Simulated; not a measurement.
# TaO3: anisotropy from total energies

Computed with DFT PBE, spin-orbit coupling, plane waves, PAW.

```yaml
crystal:
  lattice:
    - [3.96034, 0.00000, 0.00000]
    - [0.00000, 3.96034, 0.00000]
    - [0.00000, 0.00000, 3.96034]
  atoms:
    - { symbol: Ta, position: [0.50000, 0.50000, 0.50000] }
    - { symbol: O, position: [0.00000, 0.50000, 0.50000] }
    - { symbol: O, position: [0.50000, 0.50000, 0.00000] }
    - { symbol: O, position: [0.50000, 0.00000, 0.50000] }
```

The plane-wave cutoff is 420 eV. The Γ-centred k-mesh is 10×10×10, the occupation rule is Gaussian smearing, 0.1 eV and the list of starting moments (μB, in atom order) is 0 1 1 1. The check for lower electronic states after the SCF is on.

The moments start along each conventional axis in turn. Free energies count from the first axis and are rough on this mesh. The states are those that the runs reached from these starts; a lower one can exist.

```tsv
axis	Cartesian direction	ΔF (meV/cell)	site spin moments along the axis, as the non-collinear run integrates them (μB)
c	0.000 0.000 1.000	0.000	O +0.32 (×3)
a+b+c	0.577 0.577 0.577	0.000	O +0.32 (×3)
```

Cost: 2 runs of about 4.7 core-minutes in all, on Arm Neoverse V2 (shared hosts).